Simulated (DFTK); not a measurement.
# HgS (F-43m) in DFTK: reference runs

Reference runs on HgS: the cell as given.

Program: DFTK 0.8.2. These are calculated values, not measurements. Logs are shortened: lines on timing, memory, paths and dates and some standing lists are left out, and cuts for length are marked.

### 1 The crystal as given

It takes space group F-43m (No. 216, cubic). Conventional cell: a = 5.852 Å, b = 5.852 Å, c = 5.852 Å, α = 90.00°, β = 90.00°, γ = 90.00°. Around Hg (site symmetry -43m) lie 4 S at 2.53 Å. S (site symmetry -43m) is surrounded by 4 Hg at 2.53 Å.

Measurements of this composition are mostly on another form, of space group No. 152.

### 2 Single point, PBE

The input, run.jl:

```julia
using DFTK
using PseudoPotentialData
using Unitful, UnitfulAtomic
using LinearAlgebra, Printf
include("save.jl")
disable_threading()

# lattice vectors are the columns
lattice = austrip(1u"Å") * [           0.0        2.92585        2.92585;
                  2.92585            0.0        2.92585;
                  2.92585        2.92585            0.0]
symbols   = [:Hg, :S]
positions = [[0.0, 0.0, 0.0],
             [0.75, 0.75, 0.75]]
pseudopotentials = PseudoFamily("dojo.nc.sr.pbe.v0_4_1.standard.upf")
elements = Dict(s => ElementPsp(s, pseudopotentials) for s in unique(symbols))
atoms    = [elements[s] for s in symbols]

build_model(lattice, positions; symmetries=true) =
    model_DFT(lattice, atoms, positions;
              functionals=PBE(),
              temperature=austrip(0.05u"eV"),
              smearing=Smearing.FermiDirac(),
              symmetries)
Ecut  = 39.0  # hartree
kgrid = [8, 8, 8]
tol   = 1e-6
to_GPa = ustrip(uconvert(u"GPa", 1u"hartree/bohr^3"))

model = build_model(lattice, positions)
basis = PlaneWaveBasis(model; Ecut, kgrid)
display(basis)
scfres = self_consistent_field(basis;
                               tol,
                               nbandsalg=AdaptiveBands(model; n_bands_converge=18))
display(scfres.energies)
@printf "Fermi level: %.6f eV\n" ustrip(auconvert(u"eV", something(scfres.εF, NaN)))
forces = compute_forces_cart(scfres)
println("Forces (eV/Å)")
for (s, f) in zip(symbols, forces)
    @printf "%-3s %12.6f %12.6f %12.6f\n" s ustrip.(auconvert.(u"eV/Å", f))...
end
stress = compute_stresses_cart(scfres)
println("Stress (GPa)")
display(round.(stress * to_GPa; digits=4))
println("Levels at the first k-point (eV): ", round.(ustrip.(auconvert.(u"eV", scfres.eigenvalues[1][1:scfres.n_bands_converge])); digits=4))
save_scf!(scfres; forces, stress)
```

Potentials or basis: dojo.nc.sr.pbe.v0_4_1.standard.upf (PBE).

Started as:

```bash
julia --threads=1 run.jl  # save.jl only writes the numbers to a file and isn't shown; printed stress counts tension as positive; times include loading and compiling
```

The log of the run:

```text
PlaneWaveBasis discretization:

    Ecut                 : 39.0 Ha
    fft_size             : (45, 45, 45), 91125 total points
    kgrid                : MonkhorstPack([8, 8, 8])
    num.   red. kpoints  : 512
    num. irred. kpoints  : 43

    Discretized Model(gga_x_pbe+gga_c_pbe, 3D):
        lattice (in Bohr)    : [0         , 5.52906   , 5.52906   ]
                               [5.52906   , 0         , 5.52906   ]
                               [5.52906   , 5.52906   , 0         ]
        unit cell volume     : 338.05 Bohr³

        atoms                : HgS
        pseudopot. family    : PseudoFamily("dojo.nc.sr.pbe.v0_4_1.standard.upf")

        num. electrons       : 26
        spin polarization    : none
        temperature          : 0.0018375 Ha
        smearing             : DFTK.Smearing.FermiDirac()

        terms                : Kinetic()
                               AtomicLocal()
                               AtomicNonlocal()
                               Ewald(nothing)
                               PspCorrection()
                               Hartree()
                               Xc(gga_x_pbe, gga_c_pbe)
                               Entropy()
n     Energy            log10(ΔE)   log10(Δρ)   Diag   Δtime
---   ---------------   ---------   ---------   ----   ------
  1   -177.6337900271                   -0.96    5.1    12.9s
  2   -177.6586607480       -1.60       -1.32    1.5    6.34s
  3   -177.6658175509       -2.15       -1.88    3.1    8.45s
  4   -177.6658620453       -4.35       -2.23    1.3    6.51s
  5   -177.6658749255       -4.89       -2.93    2.1    7.36s
  6   -177.6658759334       -6.00       -3.45    2.2    7.04s
  7   -177.6658760501       -6.93       -3.98    2.3    7.62s
  8   -177.6658760559       -8.23       -4.37    2.2    7.88s
  9   -177.6658760593       -8.48       -5.07    2.0    7.45s
 10   -177.6658760594       -9.89       -5.64    2.3    8.25s
 11   -177.6658760594      -11.21       -6.07    2.5    7.20s
Energy breakdown (in Ha):
    Kinetic             51.5782892
    AtomicLocal         -162.9904501
    AtomicNonlocal      7.6295293
    Ewald               -99.0885615
    PspCorrection       3.0374566
    Hartree             52.9585723
    Xc                  -30.7906891
    Entropy             -0.0000228

    total               -177.665876059392
Fermi level: 5.218830 eV
Forces (eV/Å)
Hg      0.000000     0.000000     0.000000
S       0.000000     0.000000     0.000000
Stress (GPa)
3×3 StaticArraysCore.SMatrix{3, 3, Float64, 9} with indices SOneTo(3)×SOneTo(3):
 -4.1698   0.0      0.0
 -0.0     -4.1698  -0.0
 -0.0      0.0     -4.1698
Levels at the first k-point (eV): [-109.2657, -57.6071, -57.6071, -57.6071, -8.122, -1.9308, -1.9308, -1.9308, -1.0169, -1.0169, 4.7098, 5.1613, 5.1613, 5.1613, 11.1649, 11.1649, 11.1649, 15.1274]
```

Wall time 3 min (1 thread of Intel Xeon Platinum 8488C (Sapphire Rapids), shared host); peak memory 1.9 GiB.

Results:

```
Free energy            : -4834.5348 eV
Pressure               : 4.2 GPa
Band gap on the k mesh : none (metal or under the smearing width)
```

Levels at points of the mesh, in eV from the Fermi level:
```csv
k point,band 9,band 10,band 11,band 12,band 13,band 14,band 15,band 16,band 17,band 18
"(0.00, 0.00, 0.00)",-6.24,-6.24,-0.51,-0.06,-0.06,-0.06,5.95,5.95,5.95,9.91
"(-0.50, 0.00, 0.00)",-6.16,-5.83,-5.57,-1.03,-1.03,1.54,6.69,6.69,6.87,10.10
"(-0.50, -0.50, 0.00)",-6.08,-5.80,-4.92,-2.39,-2.39,3.17,3.38,8.46,10.19,10.19
```
